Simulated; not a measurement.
# Ca2ThSi8O20 — ¹⁷O NMR of the central transition

Cell: an entry of the Crystallography Open Database (COD), ions relaxed with PBE at fixed cell.

Space group I422 (No. 97); a = 7.4830, c = 14.8930 Å.

```
site  Wyckoff  site symmetry       x       y       z
  Ca       4c           222.  0.5000  0.0000  0.0000
  Th       2a            422  0.0000  0.0000  0.0000
  Si      16k              1  0.3319  0.2520  0.1461
 O12       8j            ..2  0.7952  0.2952  0.2500
 O16      16k              1  0.2562  0.1024  0.0804
 O24      16k              1  0.2526  0.4516  0.1239
```

One atom of each set is listed; the run and its k-mesh use a cell of 31 atoms with edges of 9.13, 9.13, 9.13 Å.

The numbers come from a DFT calculation (PBE, plane waves and PAW, scalar-relativistic, 420 eV cutoff, Γ-centred 4×4×4 k-points, Fermi–Dirac smearing 0.02 eV).

¹⁷O has I = 5/2 and Q = -25.58 mb (Pyykkö 2018); at 11.7 T its Larmor frequency is ν₀ = 67.6 MHz. Only the quadrupole interaction is simulated: positions count from each site's isotropic chemical shift, and J coupling is left out, as are shift anisotropy and dipolar coupling, which fast spinning averages.

The O sites: O12 (4 atoms; 2 Si at 1.61 Å, angle 176°); O16 (8 atoms; 1 Si at 1.59 Å; also 1 Ca at 2.31 Å, 1 Th at 2.39 Å); O24 (8 atoms; 2 Si at 1.64–1.65 Å, angle 149°; also 1 Ca at 2.67 Å).

Fitted components of the simulated spectrum:

```json
{"component": "A", "|C_Q| (MHz)": "3.19", "η": "0.23"}
{"component": "B", "|C_Q| (MHz)": "5.50", "η": "0.40"}
{"component": "C", "|C_Q| (MHz)": "6.26", "η": "0.03"}
```

Task: Which site most likely gives which component?

Result: By the calculation, A is O16, B is O24, C is O12. At O16 V_zz points along its bond to Si (within 1°). At O24 V_zz runs parallel to the line that joins its two neighbours (within 1°). At O12 V_zz points along the line of its two bonds (within 3°). Like point charges on the first shell alone (each adding as 1/d³) would give the same order, so the shape of the shell goes a long way to explain it.

At this cell the principal stresses reach 5 GPa in size with PBE, which can matter for small gradients.

The relaxation (5 steps) took 2.3 min of wall time (2.3 min of CPU time) and 1.2 GiB at its peak, on 1 thread of Intel Xeon 6975P-C (Granite Rapids) (x86_64; 16 cores open to the job, memory cap 3.0 GiB, no GPU), a shared host with a load of 0.3 a core.
